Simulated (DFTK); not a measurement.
A run of DFTK 0.8.2:

File run.jl:

```julia
using DFTK
using PseudoPotentialData
using Unitful, UnitfulAtomic
using LinearAlgebra, Printf
include("save.jl")
disable_threading()

lines     = readlines("POSCAR")
lattice   = austrip(1u"Å") * parse(Float64, lines[2]) * hcat([parse.(Float64, split(l)) for l in lines[3:5]]...)
symbols   = vcat([fill(Symbol(s), parse(Int, n)) for (s, n) in zip(split(lines[6]), split(lines[7]))]...)
positions = [parse.(Float64, split(l)[1:3]) for l in lines[9:8+length(symbols)]]
pseudopotentials = Dict(:Cu => "Cu.upf", :O => "O.upf")
elements = Dict(s => ElementPsp(s, pseudopotentials; rcut=10.0) for s in unique(symbols))
atoms    = [elements[s] for s in symbols]

build_model(lattice, positions; symmetries=true) =
    model_DFT(lattice, atoms, positions;
              functionals=PBE(),
              temperature=austrip(0.05u"eV"),
              smearing=Smearing.FermiDirac(),
              symmetries)
Ecut  = 46.0  # hartree
kgrid = [4, 4, 4]
tol   = 1e-6
to_GPa = ustrip(uconvert(u"GPa", 1u"hartree/bohr^3"))

model = build_model(lattice, positions)
basis = PlaneWaveBasis(model; Ecut, kgrid)
display(basis)
scfres = self_consistent_field(basis;
                               tol,
                               nbandsalg=AdaptiveBands(model; n_bands_converge=55))
display(scfres.energies)
@printf "Fermi level: %.6f eV\n" ustrip(auconvert(u"eV", something(scfres.εF, NaN)))
forces = compute_forces_cart(scfres)
println("Forces (eV/Å)")
for (s, f) in zip(symbols, forces)
    @printf "%-3s %12.6f %12.6f %12.6f\n" s ustrip.(auconvert.(u"eV/Å", f))...
end
stress = compute_stresses_cart(scfres)
println("Stress (GPa)")
display(round.(stress * to_GPa; digits=4))
println("Levels at the first k-point (eV): ", round.(ustrip.(auconvert.(u"eV", scfres.eigenvalues[1][1:scfres.n_bands_converge])); digits=4))
save_scf!(scfres; forces, stress)

points = Dict("G" => [0.0, 0.0, 0.0], "M" => [0.5, 0.5, 0.0], "R" => [0.5, 0.5, 0.5], "X" => [0.0, 0.5, 0.0])
segments = [("G", "X", 6), ("X", "M", 6), ("M", "G", 8), ("G", "R", 10), ("R", "X", 8), ("M", "R", 6)]
kcoords = vcat([[points[a] + t * (points[b] - points[a]) for t in range(0, 1, n)] for (a, b, n) in segments]...)
bands = compute_bands(scfres, ExplicitKpoints(kcoords); n_bands=57, tol=1e-5)
for (k, ε) in zip(bands.basis.kpoints, bands.eigenvalues)
    @printf "%d %8.4f %8.4f %8.4f " k.spin k.coordinate...
    println(join([@sprintf("%9.4f", e) for e in ustrip.(auconvert.(u"eV", ε .- scfres.εF))]))
end
results["band_energies"] = rows(bands.eigenvalues); results["band_kpoints"] = rows(kcoords)
```

POSCAR

```
Cu2O
1.0
    4.2600000000      0.0000000000      0.0000000000
    0.0000000000      4.2600000000      0.0000000000
    0.0000000000      0.0000000000      4.2600000000
Cu O
4 2
Direct
    0.7500000000      0.2500000000      0.7500000000
    0.7500000000      0.7500000000      0.2500000000
    0.2500000000      0.7500000000      0.7500000000
    0.2500000000      0.2500000000      0.2500000000
    0.5000000000      0.5000000000      0.5000000000
    0.0000000000      0.0000000000      0.0000000000
```

Potentials or basis: in-house norm-conserving set (PBE, scalar relativistic).

Launch:

```bash
$ julia --threads=1 run.jl  # save.jl only writes the numbers to a file and isn't shown; printed stress counts tension as positive; times include loading and compiling
```

Hardware: 1 thread of Intel(R) Xeon(R) 6975P-C (Granite Rapids) (shared host).

How long does it take, and how much memory?

Run time: 6.5 min on 1 thread of Intel(R) Xeon(R) 6975P-C (Granite Rapids) (shared host), peak memory 3.2 GiB. Counts: scf iterations 21, k points 10, plane waves 7812, bands 55.
